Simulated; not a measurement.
AgSbTe₂: frozen-core PAW against all-electron methods

```
CELL_PARAMETERS angstrom
4.34897 0.00000 0.00000
0.00000 4.34897 0.00000
0.00000 0.00000 6.06079
ATOMIC_POSITIONS crystal
Ag 0.50000 0.50000 0.00000
Sb 0.00000 0.00000 0.50000
Te 0.50000 0.50000 0.50000
Te 0.00000 0.00000 0.00000
```

Atoms are numbered in the order listed.

Structure from Materials Project entry mp-12359 (possibly hypothetical), not relaxed further.

Spin–orbit coupling is left out, though it moves levels of the heavy atoms by tenths of an eV or more.

Methods: DFT, r2SCAN, PAW with the program's default frozen-core files, scalar-relativistic; DFT, r2SCAN, all-electron LAPW, scalar-relativistic.

For PAW: a Γ-centred 8×8×6 k mesh, Fermi–Dirac smearing of 0.05 eV, cutoff 500 eV, no spin polarisation; the PAW files were made with PBE, and the program remakes their frozen cores for this functional. LAPW targets a basis error of 1 meV/atom. The runs share mesh, smearing and spin set-up. Plane-wave (PAW) pressures include the program's estimate of the Pulay term.

Stress and pressure are positive in compression.

Levels count from the Fermi level.

PAW results:

```tsv
quantity	PAW
pressure (GPa)	-0.78
stress xx (GPa)	-1.20
stress zz (GPa)	0.06
highest filled level at X (eV)	-0.231
lowest empty level at X (eV)	1.053
highest filled level at R (eV)	-0.287
lowest empty level at R (eV)	0.332
```

Q: What does full-potential LAPW give for the same quantities?

A: 
```
                      quantity    LAPW
                pressure (GPa)   -0.77
               stress xx (GPa)   -1.19
               stress zz (GPa)    0.07
highest filled level at X (eV)  -0.231
  lowest empty level at X (eV)   1.052
highest filled level at R (eV)  -0.288
  lowest empty level at R (eV)   0.331
```

Time and hardware: of two timed runs behind this (inputs of 4 atoms), the shorter needed 68 s of wall time and the longer 2.1 min, on one thread (processor not recorded). The program was a development build.
